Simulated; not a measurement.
BaP2Ir2: all-electron results

```xyz
5
Lattice="-1.9730 1.9730 6.2860 1.9730 -1.9730 6.2860 1.9730 1.9730 -6.2860" Properties=species:S:1:pos:R:3 pbc="T T T"
Ba    0.0000    0.0000    0.0000
P     0.0000    0.0000    4.4291
P     0.0000    0.0000    8.1429
Ir    0.0000    1.9730    3.1430
Ir    1.9730    0.0000    3.1430
```

Atoms are numbered in the order listed.

The cell is COD entry 1531850, as deposited and not checked against the literature; nothing was relaxed.

Spin–orbit coupling is left out, though it moves levels of the heavy atoms by tenths of an eV or more.

All numbers are computed: DFT, PBE, all-electron LAPW, scalar-relativistic; DFT, PBE, PAW with the program's default frozen-core files, scalar-relativistic.

For LAPW: a Γ-centred 9×9×12 k mesh, Fermi–Dirac smearing of 0.05 eV, basis error target 1 meV/atom, no spin polarisation; this mesh doesn't keep the crystal's whole symmetry, which leaves small spurious terms. PAW takes a cutoff of 420 eV at this cell. The runs share mesh, smearing and spin set-up. Values come from LAPW unless marked.

* Pressure at this cell: 4.16 GPa
* Band gap: none: bands cross the Fermi level, a metal
* Stress xx, yy, zz (compression positive): 4.43, 4.43, 3.64 GPa
* Largest force: 0.320 eV/Å on P2
* Density of states at the Fermi level (0.2 eV bin): 2.85 states/eV per cell
* Löwdin charges (with 1.07 e of the cell spilling out of the atomic basis, so their sizes and signs hang on that basis): Ba1 1.62, P2 -0.49, Ir4 0.22 e
* Bader charges (from the PAW run): Ba1 +1.24, P2 -0.26, Ir4 -0.36 e
* Volume per atom: 19.58 Å³

Time and hardware: of two timed runs behind this (inputs of 5 atoms), the shorter took 38 s of wall time and the longer 3.2 min, on 2 threads (processor not recorded). The program was a development build.
